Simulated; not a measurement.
# CrB: course of a relaxation

Level of theory: DFT r2SCAN, scalar-relativistic, plane waves, PAW. Run with 500 eV cutoff, 12×6×12 k-mesh, Gaussian smearing of 0.10 eV, no spin polarisation.

What was changed: biaxial strain in the a-b plane, c and atoms relaxed: -2.0 %.

Command:

```bash
dft run input.yaml --threads 1 --pin off --max-ram 2560MiB --backend cpu --events-out ev --progress --plain --runs-dir out
```

Input:

```yaml
crystal:
  lattice:
    - [2.8458542216, 0.0, 0.0]
    - [0.0, 7.6393404916, 0.0]
    - [0.0, 0.0, 2.9358739301]
  atoms:
    - { symbol: Cr, position: [0.0, 0.1452781762, 0.25] }
    - { symbol: Cr, position: [0.5, 0.3547218238, 0.75] }
    - { symbol: Cr, position: [0.5, 0.6452781762, 0.25] }
    - { symbol: Cr, position: [0.0, 0.8547218238, 0.75] }
    - { symbol: B, position: [0.0, 0.4349700496, 0.25] }
    - { symbol: B, position: [0.5, 0.0650299504, 0.75] }
    - { symbol: B, position: [0.5, 0.9349700496, 0.25] }
    - { symbol: B, position: [0.0, 0.5650299504, 0.75] }
basis:
  ecutwfc: 500
kpoints:
  mp_grid: { grid: [12, 6, 12] }
hamiltonian:
  xc: r2scan
scf:
  occupations: { method: gaussian, width: 0.1 }
output:
  forces: true
  stress: true
  eigenvalues: true
relax:
  adjacent_minimum: "off"
  f_tol: 0.008
  max_steps: 40
  cell: { stress_tol: 0.015, fix: [a, b, gamma] }
```

F is the free energy. Steps run on the plane waves of an earlier cell, but the last one, and at times one on the way, on a freshly chosen basis, so a repeated geometry can differ a little in energy. The held parts of the cell keep their stress, so P needn't end at zero.

Steps:

```csv
step,F − F(1) (eV),largest force component (eV/Å),V (Å³/atom),P (GPa)
1,0.0000,0.150,7.978,9.90
2,-0.0014,0.057,7.972,10.07
3,-0.0016,0.001,7.971,10.09
4,-0.0016,0.000,7.971,10.08
5,-0.0015,0.000,7.971,10.08
```

Relaxed structure:

```
CELL_PARAMETERS angstrom
2.84585 0.00000 0.00000
0.00000 7.63934 0.00000
0.00000 0.00000 2.93312
ATOMIC_POSITIONS crystal
Cr 0.00000 0.14591 0.25000
Cr 0.50000 0.35409 0.75000
Cr 0.50000 0.64591 0.25000
Cr 0.00000 0.85409 0.75000
B 0.00000 0.43500 0.25000
B 0.50000 0.06500 0.75000
B 0.50000 0.93500 0.25000
B 0.00000 0.56500 0.75000
```

Symmetry: Cmcm, No. 63, orthorhombic system. Conventional cell: a = 2.846 Å, b = 7.639 Å, c = 2.933 Å, α = 90.00°, β = 90.00°, γ = 90.00°. Cr (site symmetry m2m) has 7 B at 2.13 to 2.21 Å as nearest neighbours. B (site symmetry m2m) has 2 B at 1.77 Å as nearest neighbours.

The run converged. It took 6.2 min on 1 thread of Arm Neoverse V1, with other jobs on the host, peak memory 0.87 GiB.